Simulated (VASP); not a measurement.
# Be₂C: G0W0 on PBE, by tags set and frequency points

Be₂C, Fm-3m (no. 225), 3 atoms in the cell. PBE, GW; PAW potentials C_GW, Be_GW (PBE set).

| Tags set | Frequency points | Quasiparticle gap on the mesh (eV) | Gap of the starting point on the mesh (eV) | Quasiparticle gap at the zone centre (eV) | Starting gap at the zone centre (eV) | Correction of the gap between the band edges on the mesh (eV) | Time (s) |
|---|---|---|---|---|---|---|---|
| NOMEGA = 48, OMEGAMAX left out | 48 | 3.07 | 2.37 | 5.00 | 4.00 | 0.70 | 4.4 |
| NOMEGA = 48, OMEGAMAX = 30 | 48 | 3.09 | 2.37 | 5.02 | 4.00 | 0.72 | 4.5 |
| NOMEGA = 96, OMEGAMAX left out | 96 | 3.06 | 2.37 | 4.98 | 4.00 | 0.69 | 4.6 |
| NOMEGA = 96, OMEGAMAX = 30 | 96 | 3.07 | 2.37 | 5.00 | 4.00 | 0.70 | 4.7 |
| NOMEGA = 96, OMEGAMAX = 20 | 96 | 3.07 | 2.37 | 4.99 | 4.00 | 0.70 | 4.5 |
| NOMEGA = 96, OMEGAMAX = 60 | 96 | 3.08 | 2.37 | 5.01 | 4.00 | 0.71 | 4.5 |
| NOMEGA = 200, OMEGAMAX left out | 200 | 3.05 | 2.37 | 5.01 | 4.00 | 0.68 | 4.8 |
| NOMEGA = 200, OMEGAMAX = 30 | 200 | 3.07 | 2.37 | 4.98 | 4.00 | 0.70 | 4.9 |

Limits: band edges that lie off the 3 × 3 × 3 mesh are missed.

## Input of the first row

INCAR.step1:
```
SYSTEM = Be2C
PREC = Accurate
ENCUT = 500
ISMEAR = 0
SIGMA = 0.05
LASPH = .TRUE.
LREAL = .FALSE.
GGA = PE
ALGO = Normal
EDIFF = 1E-8
NELM = 150
LWAVE = .TRUE.
LCHARG = .FALSE.
KPAR = 4
```

INCAR.step2, as INCAR.step1 but for:
```
- ALGO = Normal
- NELM = 150
+ ALGO = Exact
+ NELM = 1
+ ISTART = 1
+ NBANDS = 96
+ LOPTICS = .TRUE.
```

INCAR.step3:
```
SYSTEM = Be2C
PREC = Accurate
ENCUT = 500
ISMEAR = 0
SIGMA = 0.05
LASPH = .TRUE.
LREAL = .FALSE.
GGA = PE
ALGO = EVGW0
NBANDS = 96
NBANDSGW = 8
ENCUTGW = 160
NOMEGA = 48
PRECFOCK = Fast
ISTART = 1
LWAVE = .FALSE.
LCHARG = .FALSE.
NELMGW = 1
KPAR = 4
```

KPOINTS:
```
k-points
0
Gamma
  3 3 3
```

POSCAR:
```
Be2C
1.0
    0.0000000000      2.1650000000      2.1650000000
    2.1650000000      0.0000000000      2.1650000000
    2.1650000000      2.1650000000      0.0000000000
C Be
1 2
Direct
    0.0000000000      0.0000000000      0.0000000000
    0.7500000000      0.7500000000      0.7500000000
    0.2500000000      0.2500000000      0.2500000000
```

Commands (each step's output is kept before the next begins):
```
cat potpaw_PBE.64/C_GW/POTCAR potpaw_PBE.64/Be_GW/POTCAR > POTCAR
cp INCAR.step1 INCAR
mpirun -np 4 vasp_std > vasp.out
cp INCAR.step2 INCAR
mpirun -np 4 vasp_std > vasp.out
cp INCAR.step3 INCAR
mpirun -np 4 vasp_std > vasp.out
```

Changes of the last row against the first:
```
(step 3)
- NOMEGA = 48
+ NOMEGA = 200
+ OMEGAMAX = 30
```

VASP 6.6.1 took 4.4 s on 4 cores (AMD EPYC 9R45 (Zen 5)), a shared host.
